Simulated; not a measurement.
What does this script print? It uses the DFT code, driven from Python.

`kconv.py`:
```python
# -*- coding: utf-8 -*-
"""k-point test for ZrO2."""

import warnings

import dft
import pandas as pd

warnings.simplefilter("ignore", dft.DeckWarning)

lattice = dft.Lattice.of(
    (3.5961, 0.0, 0.0),
    (0.0, 3.5961, 0.0),
    (0.0, 0.0, 5.177),
)
sites = [
    ("Zr", (0.0, 0.0, 0.0)),
    ("Zr", (0.5, 0.5, 0.5)),
    ("O", (0.0, 0.5, 0.203)),
    ("O", (0.0, 0.5, 0.703)),
    ("O", (0.5, 0.0, 0.297)),
    ("O", (0.5, 0.0, 0.797)),
]
zro2 = dft.Crystal(lattice=lattice)
for symbol, position in sites:
    zro2 = zro2.atom(symbol, position)

calculation = (
    zro2.calculation()
    .functional("lda")
    .basis(10 * dft.Ha, density_ratio=8)
    .pseudopotentials("paw")
    .accuracy("medium")
    .scf(max_iterations=100)
    .mixing("msr1")
    .occupations(dft.OccupationsMethod.FIXED)
    .forces()
    .stress()
)

rows = []
for value in [(2, 2, 2), (3, 3, 2), (4, 4, 3), (5, 5, 4), (6, 6, 5), (8, 8, 6)]:
    rep = calculation.kpoints(*value).run(threads=1, backend="cpu").report
    rows.append((value, rep["free_energy_ev"] / len(rep["lattice"]["sites"]), rep["n_iterations"], sum(rep["stress_gpa"][i][i] for i in range(3)) / 3, max(abs(f) for row in rep["forces_ev_ang"] for f in row), rep["n_kpoints"]))

table = pd.DataFrame(rows, columns=["mesh", "F/atom (eV)", "iterations", "P (GPa)", "max component (eV/A)", "k-points"])
print(table.round(5).to_string(index=False))

# differences from the last row
for row in rows[:-1]:
    shift = 1000 * (row[1] - rows[-1][1])
    print(f"{row[0]}: {shift:+.2f} meV/atom" + ("  (within 1 meV)" if abs(shift) < 1 else ""))
```

```console
$ python kconv.py
     mesh  F/atom (eV)  iterations  P (GPa)  max component (eV/A)  k-points
(2, 2, 2)  -1730.38117           7 -6.24690               0.55372         6
(3, 3, 2)  -1730.42927           7 -6.89409               0.37082         6
(4, 4, 3)  -1730.42257           7 -8.24593               0.35671        12
(5, 5, 4)  -1730.42593           7 -8.51327               0.37310        18
(6, 6, 5)  -1730.42368           7 -8.04305               0.36485        30
(8, 8, 6)  -1730.42255           7 -7.98235               0.37420        60
(2, 2, 2): +41.38 meV/atom
(3, 3, 2): -6.72 meV/atom
(4, 4, 3): -0.02 meV/atom  (within 1 meV)
(5, 5, 4): -3.38 meV/atom
(6, 6, 5): -1.13 meV/atom
```

What to keep in mind:
- The cutoff lies under the one recommended for these potentials.
- No spin polarisation was allowed.
- Under the recommended cutoff a pressure can be off by several GPa, even in sign.
- This is a high-temperature or high-pressure form, not the ambient phase.
- Pressure is positive in compression.
- A row within the bound is followed by one outside it, so the series isn't shown to be converged.
- The structure is a deposited one; some such entries were measured under pressure or heat, so a shift against it needn't be the functional's error alone.
- Shifts are counted from the finest mesh, which is itself no proven limit.
- The script silences the warnings on its input, which a real study should read.
- Finished in 7.1 s on 1 thread of Arm Neoverse V2 (shared host), peak memory 0.46 GiB.

(A comment or docstring line of the script was reworded after the run, the code is as it ran; lines on the test bed's own set-up are left out of the output.)
